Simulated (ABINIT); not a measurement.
BaBrF:

```
Ba Br F
1.0
     4.50800    0.00000    0.00000
     0.00000    4.50800    0.00000
     0.00000    0.00000    7.44100
Ba Br F
2 2 2
Direct
  0.00000 0.50000 0.80890
  0.50000 0.00000 0.19110
  0.00000 0.50000 0.35030
  0.50000 0.00000 0.64970
  0.50000 0.50000 0.00000
  0.00000 0.00000 0.00000
```

- Program: ABINIT 10.8.3 (patched build)
- Task: relaxation of cell and atoms
- Functional: LDA
- Potentials or basis: JTH PAW LDA v2.0
- Cutoff: 626 eV
- k mesh: 5 × 5 × 3
- Occupations: fermi-dirac, width 0.05 eV
- Spin: no spin polarisation

At the start: pressure -2.8 GPa; volume 25.20 Å³/atom.

Task: How do energy, volume and symmetry change on relaxing?

Result: Over 13 steps the energy falls by 13.6 meV/atom and the volume is 23.70 Å³/atom (-6.0 %); space group P4/nmm (No. 129, to 0.05 Å).

Step by step:
| step | energy change (eV) | largest force (eV/Å) | pressure (GPa) | volume (Å³) |
| --- | --- | --- | --- | --- |
| 1 | 0.0000 | 0.1137 | -2.78 | 151.22 |
| 2 | -0.0211 | 0.0767 | -2.42 | 149.93 |
| 3 | -0.0777 | 0.1628 | 0.22 | 142.14 |
| 4 | -0.0786 | 0.1286 | -0.06 | 142.80 |
| 5 | -0.0792 | 0.1071 | -0.11 | 142.90 |
| 6 | -0.0809 | 0.0196 | -0.17 | 142.78 |
| 7 | -0.0813 | 0.0131 | -0.08 | 142.44 |
| 8 | -0.0813 | 0.0126 | -0.01 | 142.24 |
| 9 | -0.0814 | 0.0120 | 0.00 | 142.20 |
| 10 | -0.0814 | 0.0102 | 0.02 | 142.15 |
| 11 | -0.0814 | 0.0066 | 0.03 | 142.13 |
| 12 | -0.0814 | 0.0025 | 0.02 | 142.15 |
| 13 | -0.0814 | 0.0013 | 0.01 | 142.19 |

Final structure:
```yaml
crystal:
  lattice:
    - [4.42266, 0.00000, 0.00000]
    - [0.00000, 4.42266, 0.00000]
    - [0.00000, 0.00000, 7.26941]
  atoms:
    - { symbol: Ba, position: [0.00000, 0.50000, 0.80723] }
    - { symbol: Ba, position: [0.50000, 0.00000, 0.19277] }
    - { symbol: Br, position: [0.00000, 0.50000, 0.35097] }
    - { symbol: Br, position: [0.50000, 0.00000, 0.64903] }
    - { symbol: F, position: [0.50000, 0.50000, 0.00000] }
    - { symbol: F, position: [0.00000, 0.00000, 0.00000] }
```

Caveat: this set's barium file shifts pressures by 1.5 GPa and gaps by 0.1 eV against other sets.

Time and hardware: the LDA cell relaxation behind this (6 atoms in its input) needed 4.4 min of wall time on 4 MPI ranks of Arm Neoverse V2. Command: `mpirun --bind-to none -np 4 abinit run.abi > log 2>&1`. The host was shared with other jobs.
